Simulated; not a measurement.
**KF: V on a K site**

Computed with an electronic-structure code, DFT PBE, scalar-relativistic, plane waves, PAW. (420 eV cutoff, 2×2×2 k-mesh, shifted by half a step, Gaussian smearing of 0.01 eV, collinear spin)

Host crystal, relaxed:

```yaml
crystal:
  lattice:
    - [0.00000, 2.71033, 2.71033]
    - [2.71033, 0.00000, 2.71033]
    - [2.71033, 2.71033, 0.00000]
  atoms:
    - { symbol: K, position: [0.00000, 0.00000, 0.00000] }
    - { symbol: F, position: [0.50000, 0.50000, 0.50000] }
```

Supercell of 32 atoms, rows in host cell vectors: 3 -1 -1; -1 3 -1; -1 -1 3. Atoms relax at the host's cell, keeping the symmetry that the supercell leaves at the site. The cell is small, so energies carry finite-size errors of tenths of an eV. The host's Kohn–Sham gap is 5.96 eV.

Defect: V on a K site at (0.000, 0.000, 0.000) of the host cell, charge 0.

Give the relaxed supercell.

```
CELL_PARAMETERS angstrom
-5.42066 5.42066 5.42066
5.42066 -5.42066 5.42066
5.42066 5.42066 -5.42066
ATOMIC_POSITIONS crystal
V 0.50000 0.50000 0.00000
K 0.50000 0.74673 0.75327
K 0.50000 0.00000 0.50000
K 0.74673 0.25327 0.00000
K 0.50000 0.25327 0.24673
K 0.74673 0.50000 0.75327
K 0.74673 0.74673 0.49345
K 0.00000 0.00000 0.00000
K 0.74673 0.99345 0.24673
K 0.00655 0.25327 0.75327
K 0.00000 0.50000 0.50000
K 0.25327 0.74673 0.00000
K 0.99345 0.74673 0.24673
K 0.25327 0.00655 0.75327
K 0.25327 0.25327 0.50655
K 0.25327 0.50000 0.24673
F 0.50000 0.70000 0.20000
F 0.50000 0.00000 0.00000
F 0.50000 0.30000 0.80000
F 0.70000 0.50000 0.20000
F 0.50000 0.50000 0.50000
F 0.70000 0.70000 0.00000
F 0.75000 0.00000 0.75000
F 0.00000 0.25000 0.25000
F 0.75000 0.25000 0.50000
F 0.00000 0.50000 0.00000
F 0.00000 0.75000 0.75000
F 0.25000 0.00000 0.25000
F 0.00000 0.00000 0.50000
F 0.30000 0.30000 0.00000
F 0.30000 0.50000 0.80000
F 0.25000 0.75000 0.50000
```
Around the defect: 6 F at 2.17 Å. The run ended with a moment of 3.50 μB, which may not be the ground spin state.

Wall time of the runs with 32 atoms in the input, where recorded: PBE single point, 7.1 s on 4 threads of Arm Neoverse V1; PBE relaxation (3 runs), 8.8 to 32 s each on 4 threads of AMD EPYC 9R45 (Zen 5). Launch command: `dft run input.yaml --threads 4 --pin off --max-ram 6144MiB --backend cpu --events-out ev --progress --plain --runs-dir out`. The times give a sense of scale, and aren't a controlled comparison. The machines were shared, so the times are rough. The program was a development build.
